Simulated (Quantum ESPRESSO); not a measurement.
# YRh under changes of volume

One of the cells (19.774 Å³/atom); the others are scaled copies at fixed shape and fractional positions:

```xyz
2
Lattice="3.4070 0.0000 0.0000 0.0000 3.4070 0.0000 0.0000 0.0000 3.4070" Properties=species:S:1:pos:R:3 pbc="T T T"
Rh    0.0000    0.0000    0.0000
Y     1.7035    1.7035    1.7035
```

```yaml
Program: Quantum ESPRESSO 7.5
Functional: PBE
Potentials_or_basis: SSSP 1.3 efficiency PBE
Cutoff: 816 eV
Density_cutoff: 5987 eV
k_mesh: 8 × 8 × 8
Occupations: fermi-dirac, width 0.05 eV
Spin: no spin polarisation
```

| volume (Å³/atom) | energy over the lowest point (meV/atom) | pressure (GPa) |
| --- | --- | --- |
| 18.587 | 52.47 | 10.8 |
| 18.983 | 29.09 | 7.7 |
| 19.378 | 13.04 | 4.9 |
| 19.774 | 3.56 | 2.4 |
| 20.169 | 0.00 | 0.1 |
| 20.565 | ? | ? |
| 20.960 | 8.33 | -3.8 |

Problem. What does the run at 20.565 Å³/atom give?

Solution. Energy over the lowest point 1.77 meV/atom; pressure -1.9 GPa.

Worked out: A Birch-Murnaghan fit of order 3 (a polynomial in V^(-2/3)) to the other rows has its minimum at 20.23 Å³/atom with B0 = V·E''(V) = 109 GPa and B' = 4.3. It gives 1.77 meV/atom at 20.565 Å³/atom, against the run's 1.77, and -dE/dV = -1.7 GPa, against -1.9.

Energies are extrapolated to zero smearing.

Timing: 7 timed runs behind this (PBE single point; inputs of 2 atoms) took 22 to 36 s of wall time each (median 23 s), on one thread of Arm Neoverse V1. Launch command: `OMP_NUM_THREADS=1 pw.x -in pw.in > pw.out`. The hosts were shared, so the times are rough.
